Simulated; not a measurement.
CuO: relaxation of cell and atoms with PBEsol

The system is CuO.

```xyz
6
Lattice="4.1609 0.0000 0.0000 0.0000 4.1609 0.0000 0.0000 0.0000 3.8876" Properties=species:S:1:pos:R:3 pbc="T T T"
Cu    2.0805    0.0000    1.9438
Cu    0.0000    2.0805    1.9438
Cu    0.0000    0.0000    0.0000
O     0.0000    0.0000    1.9438
O     2.0805    0.0000    0.0000
O     0.0000    2.0805    0.0000
```

Measurements of this composition are mostly on another form, of space group No. 15.

```json
{
  "Program": "unnamed code",
  "Task": "relaxation of cell and atoms",
  "Functional": "PBEsol",
  "Potentials or basis": "built-in PAW",
  "Cutoff": "420 eV (not typed: the program's choice for these potentials)",
  "k mesh": "7 × 7 × 7",
  "Occupations": "fermi-dirac, width 0.05 eV",
  "Spin": "no spin polarisation",
  "Target pressure": "2 GPa",
  "Target pressure (GPa)": "2"
}
```

```json
{
  "Relaxed volume": "10.64 Å³/atom",
  "Relaxed cell": "a = 4.075 Å, b = 4.075 Å, c = 3.844 Å, α = 90.00°, β = 90.00°, γ = 90.00°",
  "Space group after relaxing (to 0.05 Å)": "P4/mmm (No. 123)",
  "Energy change on relaxing (the enthalpy is what falls)": "-6.1 meV/atom",
  "Ionic steps": "8",
  "Pressure after relaxing": "2.0 GPa",
  "Band gap on the k mesh": "none (metal or under the smearing width)"
}
```

The path:
```tsv
step	energy change (eV)	largest force (eV/Å)	volume (Å³)
1	0.0000	0.0000	67.31
2	-0.0435	0.0000	65.70
3	-0.0492	0.0000	63.90
4	-0.0504	0.0000	64.02
5	-0.0502	0.0000	63.98
6	-0.0385	0.0000	63.98
7	-0.0375	0.0000	63.83
8	-0.0368	0.0000	63.83
```

Final structure:
```cif
data_structure
_symmetry_space_group_name_H-M 'P 1'
_symmetry_Int_Tables_number 1
_cell_length_a 4.0750
_cell_length_b 4.0750
_cell_length_c 3.8440
_cell_angle_alpha 90.000
_cell_angle_beta 90.000
_cell_angle_gamma 90.000
_cell_volume 63.83
loop_
_atom_site_label
_atom_site_type_symbol
_atom_site_fract_x
_atom_site_fract_y
_atom_site_fract_z
_atom_site_occupancy
Cu1 Cu 0.50000 0.00000 0.50000 1
Cu2 Cu 0.00000 0.50000 0.50000 1
Cu3 Cu 0.00000 0.00000 0.00000 1
O1 O 0.00000 0.00000 0.50000 1
O2 O 0.50000 0.00000 0.00000 1
O3 O 0.00000 0.50000 0.00000 1
```

Levels at points of the mesh, in eV from the Fermi level:
| k point | band 36 | band 37 | band 38 | band 39 | band 40 | band 41 |
| --- | --- | --- | --- | --- | --- | --- |
| (0.00, 0.00, 0.00) | -1.60 | -1.60 | -1.53 | -1.40 | 1.32 | 6.25 |

Run time: 18 s on 2 threads of Intel(R) Xeon(R) 6975P-C (Granite Rapids), on a shared host, peak memory 0.47 GiB.

Caveat: the plane-wave basis is chosen anew once the cell has moved, so the energies of steps on either side of that aren't comparable; the pressure holds a Pulay correction of +0.7 GPa for the finite cutoff; an odd number of electrons without spin polarisation forces a metal; a magnetic or distorted state may lie lower; the run has no spin polarisation; semilocal functionals often make such compounds metallic where correlation or magnetic order opens a gap, which also shifts bond lengths; the PAW data sets come from PBE, with cores solved anew for the run's functional, which leaves a small shift of forces and pressure. With open d or f shells a metallic result of PBEsol can be an artefact of self-interaction; +U or a hybrid may open a gap.
